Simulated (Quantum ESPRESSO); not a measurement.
The system is ThSi2.

```
Th Si
1.0
     3.98500    0.00000    0.00000
    -1.99250    3.45111    0.00000
     0.00000    0.00000    4.22000
Th Si
1 2
Direct
  0.00000 0.00000 0.00000
  0.66667 0.33333 0.50000
  0.33333 0.66667 0.50000
```

```yaml
Program: Quantum ESPRESSO 7.5
Task: single point
Functional: PBE
Potentials_or_basis: unnamed-code NC SR PBE actinides with PseudoDojo
Cutoff: 952 eV
Density_cutoff: 3810 eV
k_mesh: 8 × 8 × 6
Occupations: fermi-dirac, width 0.05 eV
Spin: no spin polarisation
```

On this cell: pressure 6.9 GPa; largest force under 0.003 eV/Å; band gap on the k mesh none (metal or under the smearing width).

The same run follows on a disturbed copy (atoms moved at random, drawn with an rms of 0.05 Å):

```
CELL_PARAMETERS angstrom
3.98500 0.00000 0.00000
-1.99250 3.45111 0.00000
0.00000 0.00000 4.22000
ATOMIC_POSITIONS crystal
Th 0.99729 0.98693 0.98934
Si 0.67387 0.32991 0.49725
Si 0.34101 0.67108 0.49494
```

What changes?

The energy (extrapolated to zero smearing) moves by +5.6 meV/atom; pressure 7.1 GPa; largest force 0.482 eV/Å; band gap on the k mesh none (metal or under the smearing width).

Forces in eV/Å, atoms in the order of the input:
```
Th   0.075  0.258  0.347
Si  -0.180  0.184 -0.189
Si   0.105 -0.443 -0.158
```

Stress tensor (GPa, compression positive):
```
8.60 0.29 0.03
0.29 9.86 0.09
0.03 0.09 2.74
```

Caveats: spin-orbit coupling is left out, which moves the levels of the heavy elements.

Of two timed runs behind this (PBE single point; inputs of 3 atoms), the shorter needed 1.8 min of wall time and the longer 8.5 min, on 2 threads of Arm Neoverse V2. Launch command of the longer: `OMP_NUM_THREADS=2 pw.x -in pw.in > pw.out`. The hosts were shared, so the times are rough.
